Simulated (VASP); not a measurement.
Input of a VASP 6.6.1 run:

INCAR

```
AGGAC    = 1.0          
AGGAX    = 1.0          
ALDAC    = 0.0          
ALDAX    = 1.0          
ALGO     = Fast           # electronic algorithm
EDIFF    = 1E-6           # SCF threshold, eV
EDIFFG   = -0.01          # ionic threshold
ENCUT    = 600            # plane-wave cutoff, eV
GGA      = B5             # functional
IBRION   = 2              # ionic algorithm
ISIF     = 3              # what is computed and relaxed
ISMEAR   = -1             # smearing method
IVDW     = 13             # dispersion correction
LASPH    = T              # aspherical terms in the spheres
LCHARG   = F              # write CHGCAR
LREAL    = F              # projectors in reciprocal space
LWAVE    = F              # write WAVECAR
NELM     = 60             # most SCF steps
NSW      = 60             # ionic steps
PREC     = Accurate       # precision mode
SIGMA    = 0.05           # smearing width, eV
VDW_A1   = 0.44488865   
VDW_A2   = 4.0933009    
VDW_S6   = 1.0          
VDW_S8   = 2.34076671
```

Contents of KPOINTS:

```
k-points
0
Gamma
  5 5 5
```

Contents of POSCAR:

```
ZrO2
1.0
    5.2600000000      0.0000000000      0.0000000000
    0.0000000000      5.0680000000      0.0000000000
    0.0000000000      0.0000000000      5.0770000000
Zr O
4 8
Direct
    0.5300000000      0.7330000000      0.2500000000
    0.4700000000      0.2670000000      0.7500000000
    0.0300000000      0.2670000000      0.2500000000
    0.9700000000      0.7330000000      0.7500000000
    0.7290000000      0.4630000000      0.5000000000
    0.2710000000      0.5370000000      0.0000000000
    0.2290000000      0.5370000000      0.5000000000
    0.7710000000      0.4630000000      0.0000000000
    0.8610000000      0.9320000000      0.3940000000
    0.1390000000      0.0680000000      0.8940000000
    0.3610000000      0.0680000000      0.3940000000
    0.6390000000      0.9320000000      0.8940000000
```

Potentials or basis: VASP PAW PBE potentials, release 64 (Zr_sv, O).

Run with:

```sh
$ cat potpaw_PBE.64/Zr_sv/POTCAR potpaw_PBE.64/O/POTCAR > POTCAR
$ mpirun -np 1 vasp_std > vasp.out
```

Task: Estimate the relaxed cell.

Result: a = 5.321 Å, b = 5.099 Å, c = 5.129 Å, α = 90.00°, β = 90.00°, γ = 90.00°.

Task: Predict the band gap on the k mesh.

Result: 3.89 eV, indirect (least direct gap 4.06 eV).

Forces on the atoms (eV/Å):
```
Zr  -0.004 -0.004  0.002
Zr   0.004  0.004  0.002
Zr  -0.004  0.004  0.002
Zr   0.004 -0.004  0.002
O   -0.008  0.003  0.002
O    0.008 -0.003  0.002
O   -0.008 -0.003  0.002
O    0.008  0.003  0.002
O   -0.003  0.002 -0.004
O    0.003 -0.002 -0.004
O   -0.003 -0.002 -0.004
O    0.003  0.002 -0.004
```

Caveat: the PAW data sets were made with another functional, which shifts forces and pressure a little; an odd mesh through Γ misses points on the zone boundary, where band edges often lie. Zero-point motion and thermal expansion aren't in these numbers.

Run time: the BLYP+D4 cell relaxation behind this (12 atoms in its input) needed 27 min of wall time on one MPI rank of Intel Xeon 6975P-C (Granite Rapids). The host was shared, so the time is rough.
